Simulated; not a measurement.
HfPt: energy less free atoms and pressure against volume scale

All results are calculated. Periodic Kohn-Sham DFT of a crystal at fixed atoms, scaled to volume_scale times the given cell; pressure positive in compression, energy less spherical unpolarised free atoms, largest_vzz the field gradient of largest size among the nuclei.

The cell before it is scaled or strained (space group Pm-3m, No. 221):
```
CELL_PARAMETERS angstrom
3.23000 0.00000 0.00000
0.00000 3.23000 0.00000
0.00000 0.00000 3.23000
ATOMIC_POSITIONS crystal
Hf 0.00000 0.00000 0.00000
Pt 0.50000 0.50000 0.50000
```

Settings of every row: method all-electron LAPW; functional PBE; relativity scalar; k mesh 11x11x11; filling fermi-dirac; smearing width 0.03 eV; basis error target 0.25 meV/atom; nucleus gaussian.

Atom start moment: 0 on all atoms.

Limits: all rows lie far from zero pressure; no spin-orbit coupling on heavy atoms.

| row | volume scale | V (Å³/atom) | energy less free atoms (eV/atom) | pressure (GPa) |
| --- | --- | --- | --- | --- |
| 1 | 0.96 | 16.175 | -7.4473 | 32.581 |
| 2 | 0.98 | 16.512 | -7.5094 | 26.562 |
| 3 | 1 | 16.849 | ? | ? |
| 4 | 1.02 | 17.186 | -7.5987 | 16.237 |
| 5 | 1.04 | 17.523 | -7.6281 | 11.732 |

Question: what energy less free atoms and pressure should row 3 give?

Worked fit of energy less free atoms. Take u = (V_r/V)^(2/3) − 1 with V_r = 16.849 Å³ an atom, which is twice the finite (Eulerian) strain; such expansions in the strain, on which the Birch-Murnaghan equation of state is built, carry the rest volume and the bulk modulus. The shown rows have u = 0.02759, 0.01356, -0.01312, -0.02581. Least squares give energy less free atoms = −7.55948 + 3.3382 × u + 26.35 × u² eV/atom; a straight line predicts inner rows, each left out in turn, worse (root mean square 0.011 against 9.1e-05 eV/atom). All shown rows lie on it to the printed digit. The withheld row has u = 0, so the fit gives −7.55948 + 3.3382 × (0) + 26.35 × (0)² = -7.5595 eV/atom.

The calculation gave -7.5595 eV/atom. The fit meets it to the printed digit.

Worked fit of pressure. Take u = (V_r/V)^(2/3) − 1 with V_r = 16.849 Å³ an atom, which is twice the finite (Eulerian) strain; such expansions in the strain, on which the Birch-Murnaghan equation of state is built, carry the rest volume and the bulk modulus. The shown rows have u = 0.02759, 0.01356, -0.01312, -0.02581. Least squares give pressure = 21.1477 + 388.337 × u + 930.4 × u² GPa; a straight line predicts inner rows, each left out in turn, worse (root mean square 0.39 against 0.059 GPa). The rows lie off it by 0.011, -0.023, 0.024, -0.013 (root mean square 0.019 GPa). The withheld row has u = 0, so the fit gives 21.1477 + 388.337 × (0) + 930.4 × (0)² = 21.148 GPa.

The calculation gave 21.154 GPa. The fit lies 0.006 GPa (0.029 % of the column's range) below it; its largest miss of a shown row is 0.024 GPa.

Timing: 5 timed runs behind this (inputs of 2 atoms) took 38 to 64 s of wall time each (median 39 s), on one thread (processor not recorded). The program was a development build.
